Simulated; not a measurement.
TiAs:

```
CELL_PARAMETERS angstrom
3.68019 0.00000 0.00000
-1.84009 3.18714 0.00000
0.00000 0.00000 6.02367
ATOMIC_POSITIONS crystal
As 0.33333 0.66667 0.25000
As 0.66667 0.33333 0.75000
Ti 0.00000 0.00000 0.00000
Ti 0.00000 0.00000 0.50000
```

The cell is a database's computed one.

Base run:

| Item | Value |
| --- | --- |
| Program | unnamed code |
| Functional | r2SCAN |
| Potentials or basis | built-in PAW |
| Cutoff | 500 eV (not typed: the program's choice for these potentials) |
| k mesh | 8 × 8 × 5 |
| Occupations | fermi-dirac, width 0.05 eV |
| Spin | no spin polarisation |
| Hubbard terms | Ti d U = 2 eV |

Its results: band gap on the k mesh none (metal or under the smearing width); pressure 2.1 GPa.

After a change of settings the same cell gave: band gap on the k mesh none (metal or under the smearing width); pressure 5.8 GPa. Which change was it?
A. hubbard terms from Ti d U = 2 eV to none; hubbard projectors from ortho-atomic (the default) to none
B. hubbard terms from Ti d U = 2 eV to Ti d U = 4 eV
C. hubbard terms from Ti d U = 2 eV to Ti d U = 1 eV

B.

Caveats: U without spin polarisation on a metal has little footing; the PAW data sets come from PBE, with cores solved anew for the run's functional, which leaves a small shift of forces and pressure; the U is typed as a test and isn't derived for this compound.

Cost: 8 timed runs behind this (inputs of 4 atoms) took 14 to 17 s of wall time each (median 16 s), on 2 threads of Arm Neoverse V1. Launch command: `dft run input.yaml --threads 2 --pin off --max-ram 5632MiB --backend cpu --events-out ev --progress --plain --runs-dir out`. The hosts were shared with other jobs. The program was a development build.
